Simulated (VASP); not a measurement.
# AlAs: 2 changes to a working input (optical spectrum of independent particles)

AlAs, F-43m (no. 216), 2 atoms in the cell. LDA, independent-particle dielectric function; PAW potentials As_GW, Al_GW (LDA set).

This input works:

INCAR.step1:
```
SYSTEM = AlAs
PREC = Accurate ; ENCUT = 270
ISMEAR = 0 ; SIGMA = 0.02
EDIFF = 1E-7 ; LASPH = .TRUE.
KPAR = 4 ; LWAVE = .FALSE.
LCHARG = .TRUE. ; GGA = CA
```

INCAR.step2:
```
SYSTEM = AlAs
PREC = Accurate ; ENCUT = 270
ISMEAR = 0 ; SIGMA = 0.05
EDIFF = 1E-6 ; LASPH = .TRUE.
KPAR = 4 ; LWAVE = .FALSE.
LCHARG = .FALSE. ; ICHARG = 11
LOPTICS = .TRUE. ; NBANDS = 14
NEDOS = 2000 ; CSHIFT = 0.1
ALGO = Normal ; GGA = CA
```

KPOINTS.step1:
```
k-points
0
Gamma
  8 8 8
```

KPOINTS.step2:
```
Automatic mesh
0
Gamma
  8 8 8
  0 0 0
```

POSCAR:
```
AlAs
1.0
    0.0000000000      2.8304000000      2.8304000000
    2.8304000000      0.0000000000      2.8304000000
    2.8304000000      2.8304000000      0.0000000000
As Al
1 1
Direct
    0.7500000000      0.7500000000      0.7500000000
    0.0000000000      0.0000000000      0.0000000000
```

Commands (each step's output is kept before the next begins):
```
cat potpaw_LDA.64/As_GW/POTCAR potpaw_LDA.64/Al_GW/POTCAR > POTCAR
cp INCAR.step1 INCAR
cp KPOINTS.step1 KPOINTS
mpirun -np 4 vasp_std > vasp.out
cp INCAR.step2 INCAR
cp KPOINTS.step2 KPOINTS
mpirun -np 4 vasp_std > vasp.out
```

Change A:

```
(step 2)
- CSHIFT = 0.1
+ CSHIFT = 1.5
```

Change B:

```
(step 2)
- NBANDS = 14
+ NBANDS = 5
```

How does each of the changed runs end?

## Answer

- A: The run ends normally, but its results are wrong: ε at zero frequency, electronic 9.613 in place of 10.86; spectrum (imaginary part of ε) off by up to 76 % of the largest value. Complex shift far too wide.
- B: The run ends normally, but its results are wrong: ε at zero frequency, electronic 8.124 in place of 10.86; spectrum (imaginary part of ε) off by up to 34 % of the largest value. Too few bands.

CSHIFT broadens the dielectric function.
Transitions to the missing empty bands are left out.

The working inputs serve as the yardstick here. Their own meshes and cutoffs needn't be converged.

Time and hardware: 4 timed runs behind this (inputs of 2 atoms) took 4.3 s to 2.5 min of wall time each, on 4 MPI ranks of Intel Xeon Platinum 8488C (Sapphire Rapids). Of these: LDA relaxation, 2.5 min. The hosts were shared with other jobs, which can slow a run.
